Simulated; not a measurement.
Cu3Ge, 4 atoms in the cell. The structure is hexagonal, space group P-6m2 (No. 187). The conventional cell has a = 2.728 Å, b = 2.728 Å, c = 8.269 Å, α = 90.00°, β = 90.00°, γ = 120.00°. Around Ge (site symmetry -6m2) lie 6 Cu at 2.65 Å and 6 Ge at 2.73 Å. Cu (site symmetry 3m) is surrounded by 9 Cu at 2.55 to 2.73 Å and 3 Ge at 2.65 Å. Around Cu (site symmetry -6m2) lie 12 Cu at 2.55 to 2.73 Å. The cell comes from a database or a generator and needn't be the stable form of this composition.

```yaml
Program: an electronic-structure code
Task: elastic constants
Functional: PBEsol
Potentials_or_basis: built-in PAW
Cutoff: "420 eV (not typed: the program's choice for these potentials)"
k_mesh: 10 × 10 × 4
Occupations: fermi-dirac, width 0.05 eV
Spin: no spin polarisation
Atoms_under_strain: clamped
```

Potentials or basis: built-in PAW.

Run with:

```bash
$ dft run input.yaml --threads 2 --pin off --max-ram 5632MiB --backend cpu --events-out ev --progress --plain --runs-dir out
```

Hardware: 2 threads of Arm Neoverse V1, on a shared host.

Problem. How long does it take, and how much memory?

Solution. Wall time 77 s on 2 threads of Arm Neoverse V1, with other jobs on the host, peak memory 0.5 GiB. Counts: scf iterations 79, plane waves 1041, k points 42, bands 43.
